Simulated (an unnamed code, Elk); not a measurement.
# Density of states of ZrS

```xyz
2
Lattice="0.0000 2.6250 2.6250 2.6250 0.0000 2.6250 2.6250 2.6250 0.0000" Properties=species:S:1:pos:R:3 pbc="T T T"
Zr    0.0000    0.0000    0.0000
S     2.6250    2.6250    2.6250
```

The cell is COD entry 9008781, as deposited and not checked against the literature; nothing was relaxed. It differs from other determinations.

Computed with DFT, TB-mBJ exchange potential with LDA correlation, all-electron APW+lo, Dirac cores, scalar-relativistic bands (Elk 11.2.3 with local patches).

Sampling and basis: a Γ-centred 9×9×9 k mesh, Fermi–Dirac smearing of 0.0136 eV, R·Kmax = 8 on the mean sphere radius, lmax = 10, no spin polarisation; Elk's stock basis has no local orbital for empty d or f shells, so empty levels can lie too high; the energy settled, though the test on the potential was never met; the unnamed code's LAPW agrees with Elk's plain run of this crystal in finding no gap (where the two part, Elk's levels and gaps are left out).

States per eV and cell, averaged over 0.4 eV, from -8.2 to 5.9 eV, with energies (bin centres) from the Fermi level; empty bins are left out. The partial columns, the largest 3 alone, are parts inside the muffin-tin spheres by angular momentum, or the part between the spheres (interstitial), summed over atoms of an element.

```csv
E (eV),total,Zr d,interstitial,S p
-8.1,0.06,0.00,0.03,0.02
-7.7,0.48,0.03,0.23,0.18
-7.4,1.33,0.09,0.62,0.52
-7.0,1.72,0.12,0.78,0.70
-6.6,1.08,0.06,0.48,0.46
-6.2,2.81,0.35,1.08,1.27
-5.8,3.90,0.49,1.47,1.80
-5.4,2.24,0.24,0.84,1.08
-5.0,1.32,0.11,0.48,0.67
-4.7,0.49,0.04,0.17,0.26
-4.3,0.13,0.01,0.04,0.07
-3.9,0.01,0.00,0.00,0.00
-3.1,0.03,0.01,0.01,0.00
-2.7,0.14,0.06,0.07,0.01
-2.3,0.27,0.11,0.13,0.02
-2.0,0.40,0.17,0.18,0.03
-1.6,0.57,0.26,0.25,0.04
-1.2,0.79,0.37,0.32,0.05
-0.8,1.01,0.49,0.39,0.06
-0.4,1.27,0.65,0.47,0.08
0.0,1.32,0.72,0.45,0.07
0.4,1.35,0.79,0.42,0.06
0.7,2.11,1.32,0.58,0.09
1.1,2.87,1.88,0.73,0.13
1.5,2.84,1.86,0.67,0.16
1.9,2.98,2.02,0.64,0.16
2.3,2.01,1.36,0.41,0.11
2.7,1.29,0.71,0.33,0.08
3.1,1.72,0.88,0.48,0.10
3.4,1.36,0.65,0.41,0.10
3.8,1.06,0.41,0.38,0.09
4.2,0.74,0.21,0.31,0.06
4.6,0.51,0.10,0.23,0.06
5.0,0.95,0.29,0.34,0.14
5.4,1.45,0.43,0.55,0.20
5.8,1.16,0.24,0.52,0.13
```

Which of the resolved shells contributes most within 0.3 eV of the Fermi level?

Zr d, with 55 % of all states there; S p follows with 5 %.

Time and hardware: 3 timed runs behind this (inputs of 2 atoms; 1 unconverged or failed). Wall time on one thread (processor not recorded), for example: unnamed code, 9.5 s. Time covers all that its run computed. The unnamed code was a development build.
